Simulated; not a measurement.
## Ru: predicting SCF behaviour

The cell (2 atoms) is Ru as a measured crystal structure (space group P6_3/mmc). Source: COD entry 1539052; the sample's temperature and pressure aren't taken into account, and it need not be the stable phase.

```
Ru
1.0
     2.72400    0.00000    0.00000
    -1.36200    2.35905    0.00000
     0.00000    0.00000    4.33200
Ru
2
Direct
  0.33333 0.66667 0.25000
  0.66667 0.33333 0.75000
```

Numbers behind element symbols give the atom's place in this list.

Theory: DFT, PBE, PAW, plane waves, scalar-relativistic in a development build ahead of 0.2.0.

* Plane-wave cutoff: 420 eV
* k-point mesh: 10×10×6 (Γ-centred)
* Occupations: Gaussian smearing, 0.1 eV
* Spin: off

The starting density is a sum of atomic densities corrected by a trained network, so it is already close to self-consistency.

Default run: converged in 6 iterations, with no gap on the k-mesh. The search for lower states is off, and runs that name a mixer don't switch to direct minimisation.

Task: Outcome with cutoff 350 eV (limit 70 iterations)?

Result: Converged in 6 iterations: free energy shifted by +9.8 meV/atom, pressure -3.4 GPa against -3.3.

Task: Outcome with iteration limit 8?

Result: Converged in 5 iterations: the same free energy.

Task: Change to cutoff 300 eV (limit 70 iterations). Does it converge, and to what?

Result: Converged in 6 iterations: free energy shifted by +151 meV/atom, so these numbers say nothing of the material, pressure -4.3 GPa against -3.3.

Task: Change to 0 bands beyond the filled ones (limit 70 iterations). Does it converge, and to what?

Result: Input refused. inconsistent input (scf.n_extra_bands, scf.occupations.method): n_bands = 16 leaves no empty band above the 16 bands per channel that the deck's 32 electrons occupy, and the occupations search for the Fermi level (a smearing at a finite width, or tetrahedra): [...]

Task: What happens with Anderson, β 0.8, history 2, no preconditioner (limit 70 iterations)?

Result: Converged in 6 iterations: the same free energy.

Task: Rank these settings by the iterations they needed, fewest first.
A. Anderson, β 0.8, history 2, no preconditioner
B. iteration limit 8
C. linear mixing, β 0.4, Kerker
D. Broyden, β 0.1, history 2, no preconditioner

Result: B (5), A (6), D (9), C (15).

Time and hardware: 7 of the runs behind this (inputs of 2 atoms) took 0.28 to 0.44 s of wall time each (median 0.36 s), on 2 threads of AMD EPYC 9R45 (Zen 5). Launch command: `dft run input.yaml --threads 2 --pin off --max-ram 5120MiB --backend cpu --events-out ev --progress --plain --runs-dir out`. The hosts were shared, so the times are rough.
